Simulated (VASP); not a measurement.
Nb2N:

```
Nb N
1.0
     3.15742    0.00000    0.00000
    -1.57871    2.73441    0.00000
     0.00000    0.00000    4.85669
Nb N
2 1
Direct
  0.33333 0.66667 0.74758
  0.66667 0.33333 0.25242
  0.00000 0.00000 0.50000
```

The cell comes from a database or a generator and needn't be the stable form of this composition.

* Program: VASP 6.6.1
* Task: relaxation of cell and atoms
* Functional: RPBE
* Dispersion: D3
* Potentials or basis: VASP PAW PBE potentials, release 64 (Nb_sv, N)
* Cutoff: 600 eV
* k mesh: 10 × 10 × 6
* Occupations: fermi-dirac, width 0.05 eV
* Spin: no spin polarisation

At the start: pressure -8.1 GPa; volume 13.98 Å³/atom.

Question: How do energy, volume and symmetry change on relaxing?

Answer: Over 8 steps the energy falls by 12.6 meV/atom and the volume is 13.49 Å³/atom (-3.5 %); space group P-3m1 (No. 164, to 0.05 Å).

The path:
| step | energy change (eV) | largest force (eV/Å) | pressure (GPa) | volume (Å³) |
| --- | --- | --- | --- | --- |
| 1 | 0.0000 | 0.1030 | -8.10 | 41.93 |
| 2 | 0.1369 | 0.9454 | 21.13 | 37.79 |
| 3 | -0.0364 | 0.1828 | -0.27 | 40.58 |
| 4 | -0.0364 | 0.1900 | -0.10 | 40.55 |
| 5 | -0.0379 | 0.0076 | -0.03 | 40.46 |
| 6 | -0.0379 | 0.0013 | 0.01 | 40.46 |
| 7 | -0.0379 | 0.0047 | 0.00 | 40.46 |
| 8 | -0.0379 | 0.0030 | -0.02 | 40.46 |

Final structure:
```cif
data_structure
_symmetry_space_group_name_H-M 'P 1'
_symmetry_Int_Tables_number 1
_cell_length_a 3.1201
_cell_length_b 3.1201
_cell_length_c 4.7993
_cell_angle_alpha 90.000
_cell_angle_beta 90.000
_cell_angle_gamma 120.000
_cell_volume 40.46
loop_
_atom_site_label
_atom_site_type_symbol
_atom_site_fract_x
_atom_site_fract_y
_atom_site_fract_z
_atom_site_occupancy
Nb1 Nb 0.33333 0.66667 0.74885 1
Nb2 Nb 0.66667 0.33333 0.25115 1
N1 N 0.00000 0.00000 0.50000 1
```

Caveat: the PAW data sets were made with another functional, which shifts forces and pressure a little; pairwise dispersion overbinds metals, which lowers pressure and volume.

The RPBE+D3 cell relaxation behind this (3 atoms in its input) took 4.7 min on one MPI rank of Intel Xeon Platinum 8488C (Sapphire Rapids). Command: `mpirun -np 1 vasp_std > vasp.out`. The host was shared with other jobs, which can slow a run.
